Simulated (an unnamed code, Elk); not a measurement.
Files that Elk wrote for SbAs, in atomic units. Computed with DFT, PBE, all-electron APW+lo, Dirac cores, scalar-relativistic bands (Elk 11.2.3 with local patches).

```
CELL_PARAMETERS angstrom
2.01275 1.16206 3.61233
-2.01275 1.16206 3.61233
0.00000 -2.32412 3.61233
ATOMIC_POSITIONS crystal
Sb 0.50000 0.50000 0.50000
As 0.00000 0.00000 0.00000
```

The cell is COD entry 9001315, as deposited and not checked against the literature; nothing was relaxed.

Settings: a Γ-centred 10×10×10 k mesh, Fermi–Dirac smearing of 0.0272 eV, R·Kmax = 8 on the mean sphere radius, lmax = 10, no spin polarisation; the unnamed code's LAPW agrees with Elk's plain run of this crystal in finding no gap (where the two part, Elk's levels and gaps are left out).

EFG.OUT

```
(electric field gradient tensor is in Cartesian coordinates)
Species :    1 (Sb), atom :    1
 EFG tensor :
  0.1297736797     -0.6304027740E-17  0.4473062219E-16
 -0.6304027740E-17  0.1297736797      0.1395950692E-11
  0.4473062219E-16  0.1395950692E-11 -0.2595473594    
 trace :    0.000000000    
 eigenvalues :
 -0.2595473594      0.1297736797      0.1297736797    
Species :    2 (As), atom :    1
 EFG tensor :
  0.2160619837      0.3757189074E-17  0.5040069635E-16
  0.3757189074E-17  0.2160619837      0.2994036445E-11
  0.5040069635E-16  0.2994036445E-11 -0.4321239675    
 trace :  -0.2775557562E-14
 eigenvalues :
 -0.4321239675      0.2160619837      0.2160619837
```

LINENGY.OUT

```
Species : 1 (Sb), atom : 1
 APW functions :
  l = 0, energy derivative = 0 :   0.1500000000    
  l = 1, energy derivative = 0 :   0.1500000000    
  l = 2, energy derivative = 0 :   0.1500000000    
  l = 3, energy derivative = 0 :   0.1500000000    
  l = 4, energy derivative = 0 :   0.1500000000    
  l = 5, energy derivative = 0 :   0.1500000000    
  l = 6, energy derivative = 0 :   0.1500000000    
  l = 7, energy derivative = 0 :   0.1500000000    
  l = 8, energy derivative = 0 :   0.1500000000    
  l = 9, energy derivative = 0 :   0.1500000000    
  l = 10, energy derivative = 0 :   0.1500000000    
 local-orbital functions :
  l.o. = 1, l = 0, energy derivative = 0 :   0.1500000000    
  l.o. = 1, l = 0, energy derivative = 1 :   0.1500000000    
  l.o. = 2, l = 1, energy derivative = 0 :   0.1500000000    
  l.o. = 2, l = 1, energy derivative = 1 :   0.1500000000    
  l.o. = 3, l = 2, energy derivative = 0 :   0.1500000000    
  l.o. = 3, l = 2, energy derivative = 1 :   0.1500000000    
  l.o. = 4, l = 2, energy derivative = 0 :   0.1500000000    
  l.o. = 4, l = 2, energy derivative = 0 :  -0.8316145082    
  l.o. = 5, l = 0, energy derivative = 0 :   0.1500000000    
  l.o. = 5, l = 0, energy derivative = 0 :   0.1336319145    
Species : 2 (As), atom : 1
 APW functions :
  l = 0, energy derivative = 0 :   0.1500000000    
  l = 1, energy derivative = 0 :   0.1500000000    
  l = 2, energy derivative = 0 :   0.1500000000    
  l = 3, energy derivative = 0 :   0.1500000000    
  l = 4, energy derivative = 0 :   0.1500000000    
  l = 5, energy derivative = 0 :   0.1500000000    
  l = 6, energy derivative = 0 :   0.1500000000    
  l = 7, energy derivative = 0 :   0.1500000000    
  l = 8, energy derivative = 0 :   0.1500000000    
  l = 9, energy derivative = 0 :   0.1500000000    
  l = 10, energy derivative = 0 :   0.1500000000    
 local-orbital functions :
  l.o. = 1, l = 0, energy derivative = 0 :   0.1500000000    
  l.o. = 1, l = 0, energy derivative = 1 :   0.1500000000    
  l.o. = 2, l = 1, energy derivative = 0 :   0.1500000000    
  l.o. = 2, l = 1, energy derivative = 1 :   0.1500000000    
  l.o. = 3, l = 2, energy derivative = 0 :   0.1500000000    
  l.o. = 3, l = 2, energy derivative = 1 :   0.1500000000    
  l.o. = 4, l = 2, energy derivative = 0 :   0.1500000000    
  l.o. = 4, l = 2, energy derivative = 0 :   -1.068122892    
  l.o. = 5, l = 0, energy derivative = 0 :   0.1500000000    
  l.o. = 5, l = 0, energy derivative = 0 :   0.5718143416E-01
  l.o. = 6, l = 2, energy derivative = 0 :   0.1500000000    
  l.o. = 6, l = 2, energy derivative = 1 :   0.1500000000    
  l.o. = 6, l = 2, energy derivative = 2 :   0.1500000000
```

EVALCORE.OUT

```
Species :    1 (Sb), atom :    1
 n =  1, l =  0, k =  1 :   -1112.566427    
 n =  2, l =  0, k =  1 :   -168.9116532    
 n =  2, l =  1, k =  1 :   -157.9928141    
 n =  2, l =  1, k =  2 :   -148.7385147    
 n =  3, l =  0, k =  1 :   -32.79721621    
 n =  3, l =  1, k =  1 :   -28.33537451    
 n =  3, l =  1, k =  2 :   -26.62768763    
 n =  3, l =  2, k =  2 :   -18.75220794    
 n =  3, l =  2, k =  3 :   -18.39732003    
 n =  4, l =  0, k =  1 :   -5.066679012    
 n =  4, l =  1, k =  1 :   -3.558268566    
 n =  4, l =  1, k =  2 :   -3.242752225    
Species :    2 (As), atom :    1
 n =  1, l =  0, k =  1 :   -430.1259535    
 n =  2, l =  0, k =  1 :   -54.18912324    
 n =  2, l =  1, k =  1 :   -48.36782940    
 n =  2, l =  1, k =  2 :   -47.02413303    
 n =  3, l =  0, k =  1 :   -6.565827225    
 n =  3, l =  1, k =  1 :   -4.610295592    
 n =  3, l =  1, k =  2 :   -4.425738842
```

Convert the first atom's largest eigenvalue in EFG.OUT to Vzz in SI units.

Elk prints second derivatives of an electron's potential energy, so Vzz = −(-0.2595) × 9.7174×10²¹ V/m² = 2.52×10²¹ V/m².

The reference level, the Fermi level, lies at 0.24237 Ha. How far below it, in eV, is the 3p1/2 level of the first atom?

777.64 eV.

Wall-clock times with 2 atoms in the input: unnamed code, 32 s on one thread of Intel Xeon Platinum 8488C (Sapphire Rapids). The unnamed code was a development build.
